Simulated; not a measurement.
# Ca₂AsI: how strain makes field gradients

```
CELL_PARAMETERS angstrom
2.19850 1.26930 7.43000
-2.19850 1.26930 7.43000
0.00000 -2.53861 7.43000
ATOMIC_POSITIONS crystal
Ca 0.23130 0.23130 0.23130
Ca 0.76870 0.76870 0.76870
As 0.50000 0.50000 0.50000
I 0.00000 0.00000 0.00000
```

Atoms are numbered in the order listed.

The conventional cell has a = 4.397 Å, b = 4.397 Å, c = 22.290 Å, α = 90.00°, β = 90.00°, γ = 120.00°. Ca (atom 1) has 3 As at 2.92 Å as nearest neighbours. Around As (atom 3) lie 6 Ca at 2.92 Å. I (atom 4) is surrounded by 6 Ca at 3.41 Å.

The cell is COD entry 1538039, as deposited and not checked against the literature; nothing was relaxed.

Level of theory: DFT, PBEsol, all-electron PAW with datasets made for the crystal, scalar-relativistic.

The runs use a Γ-centred 7×7×7 k mesh, Fermi–Dirac smearing of 0.03 eV, cutoff 280 eV (chosen by the program for this cell), no spin polarisation.

The cell is scaled evenly. Fractional coordinates are held (clamped ions).

The columns are Cartesian components of the electric field gradient at the nuclei, in 10²¹ V/m².

Spin–orbit coupling is left out, which moves gradients at and beside heavy atoms by some per cent and at worst by a factor of two.

Only quantities that a quadratic follows smoothly over the whole series are listed; rougher ones are left out.

```tsv
ln(V/Vcell)	Vzz at As3	Vzz at I4
-0.0619	2.88	2.66
-0.0408	2.74	2.76
-0.0202	2.61	2.86
-0.0101	2.54	2.90
0.0000	2.48	2.95
0.0100	2.41	2.99
0.0198	2.35	3.03
0.0583	2.11	3.20
```

Fit the series and give the gradient–strain slopes.

Least-squares fits y = p0 + p1 x + p2 x² to the rows give Vzz at As3: p1 = -6.41, p2 = 1.8; Vzz at I4: p1 = 4.46, p2 = -2.5. The slopes p1 are in 10²¹ V/m² per unit strain, for clamped ions.

One run, at ln(V/Vcell) = 0.0392, is withheld. Predict its row.

The fits give 2.23, 3.12; the run gave 2.23, 3.12.

Time and hardware: 9 timed runs behind this (inputs of 4 atoms) needed 27 to 67 s of wall time each (median 35 s), on one thread of Arm Neoverse V1 or Arm Neoverse V2. Launch command: `dft run input.yaml --threads 1 --pin off --max-ram 4096MiB --backend cpu --events-out ev --progress --plain --runs-dir out`. The hosts were shared, and the program was a development build.
